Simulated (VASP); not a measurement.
# Ti2Ag under changes of volume

One of the cells (17.437 Å³/atom); the others are scaled copies at fixed shape and fractional positions:

```
Ag Ti
1.0
    -1.48242    1.48242    5.95111
     1.48242   -1.48242    5.95111
     1.48242    1.48242   -5.95111
Ag Ti
1 2
Direct
  0.00000 0.00000 0.00000
  0.67151 0.67151 0.00000
  0.32849 0.32849 0.00000
```

The cell comes from a database or a generator and needn't be the stable form of this composition.

| Quantity | Value |
| --- | --- |
| Program | VASP 6.6.1 |
| Functional | PBE |
| Potentials or basis | VASP PAW PBE potentials, release 64 (Ag, Ti_sv) |
| Cutoff | 520 eV |
| k mesh | 13 × 13 × 13 |
| Occupations | fermi-dirac, width 0.05 eV |
| Spin | no spin polarisation |

```csv
volume (Å³/atom),energy over the lowest point (meV/atom),pressure (GPa),largest force (eV/Å)
16.070,38.20,10.2,0.058
16.412,?,?,?
16.753,7.61,4.2,0.023
17.437,0.00,-0.6,0.104
17.779,3.43,-2.7,0.145
18.121,11.05,-4.5,0.185
```

Question: What does the run at 16.412 Å³/atom give?

Answer: Energy over the lowest point 19.72 meV/atom; pressure 7.0 GPa; largest force 0.018 eV/Å.

Worked out: A Birch-Murnaghan fit of order 3 (a polynomial in V^(-2/3)) to the other rows has its minimum at 17.35 Å³/atom with B0 = V·E''(V) = 113 GPa and B' = 4.3 at fixed shape and positions, which overstates the stiffness. It gives 19.70 meV/atom at 16.412 Å³/atom, against the run's 19.72, and -dE/dV = 7.1 GPa, against 7.0.

Energies are extrapolated to zero smearing.

Run times: 6 timed runs behind this (PBE equation of state; inputs of 3 atoms) took 8.3 to 11 min of wall time each (median 10 min), on one MPI rank of Intel Xeon Platinum 8488C (Sapphire Rapids). Launch command: `mpirun -np 1 vasp_std > vasp.out`. The hosts were shared with other jobs.
